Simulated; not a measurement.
# Te2Pd: the cost of one run

Method: DFT PBE, scalar-relativistic, plane waves, PAW, unless a step names another level.

12 further runs of the same task are left out: 1 that didn't finish, 11 set aside as unsound or not needed.

## (1) The formula and the candidates

Pauling electronegativities: Te 2.10, Pd 2.20 (spread 0.10). Tabulated atomic sizes suggest about 27 Å³/atom. 23 candidates were drawn, by swapping species into database cells of other compounds, at random by space group and Wyckoff sites, or by hand, as the table says:

```tsv
name	made from	space group no.	Wyckoff sites	atoms (primitive cell)	V (Å³/atom)
c01	database cell of WS2	187	Te 2h; Pd 1a	3	37.3
c02	random	187	Te 2i; Pd 1a	3	31.7
c03	random	48	Te 4f; Pd 2c	6	34.5
c04	random	63	Te 8e; Pd 4c	6	34.1
c05	database cell of Pb2O	224	Te 4b; Pd 2a	6	30.7
c06	database cell of Li2Mg	164	Te 2d, 2d; Pd 2d	6	37.3
c07	database cell of Hg2Rh	123	Te 2e; Pd 1a	3	25.7
c08	database cell of SbTe2	164	Te 2d; Pd 1a	3	27.0
c09	random	216	Te 16e; Pd 4b, 4a	6	28.9
c10	random	191	Te 4h; Pd 2c	6	32.2
c11	random	129	Te 4d; Pd 2c	6	33.1
c12	database cell of HfMo2	227	Te 16d; Pd 8a	6	27.1
c13	database cell of FeS2	58	Te 4g; Pd 2a	6	22.7
c14	random	183	Te 2b; Pd 1a	3	31.6
c15	random	191	Te 2c; Pd 1a	3	27.2
c16	random	123	Te 4n; Pd 1d, 1a	6	29.6
c17	random	38	Te 4d; Pd 2a	3	30.0
c18	database cell of AlRe2	139	Te 4e; Pd 2a	3	24.2
c19	random	129	Te 2c, 2c; Pd 2c	6	28.2
c20	random	225	Te 8c; Pd 4a	3	32.0
c21	random	160	Te 3a, 3a; Pd 3a	3	28.0
c22	database cell of NbS2	166	Te 6c; Pd 3a	3	25.2
c23	random	59	Te 2a, 2b; Pd 2a	6	28.6
```

## (2) Screening run of c08

input.yaml reads:

```yaml
crystal:
  lattice:
    - [4.12180473, 0.0, 0.0]
    - [-2.06090236, 3.5695876, 0.0]
    - [0.0, 0.0, 5.50279377]
  atoms:
    - { symbol: Te, position: [0.66666667, 0.33333333, 0.30584145] }
    - { symbol: Te, position: [0.33333333, 0.66666667, 0.69415855] }
    - { symbol: Pd, position: [0.0, 0.0, 0.0] }
basis:
  ecutwfc: 420
kpoints:
  mp_grid: { grid: [6, 6, 4] }
hamiltonian:
  xc: pbe
scf:
  occupations: { method: gaussian, width: 0.2 }
  lower_state_search: "off"
output:
  forces: true
  stress: true
  eigenvalues: true
relax:
  adjacent_minimum: "off"
  f_tol: 0.08
  max_steps: 16
  cell: { stress_tol: 0.8 }
```

Run with:

```console
$ dft run input.yaml --threads 1 --pin off --max-ram 2560MiB --backend cpu --events-out ev --progress --plain --runs-dir out
```

What time and memory should one allow on 1 thread of Arm Neoverse V1, shared host?

About 23 s, with a peak of 0.37 GiB.
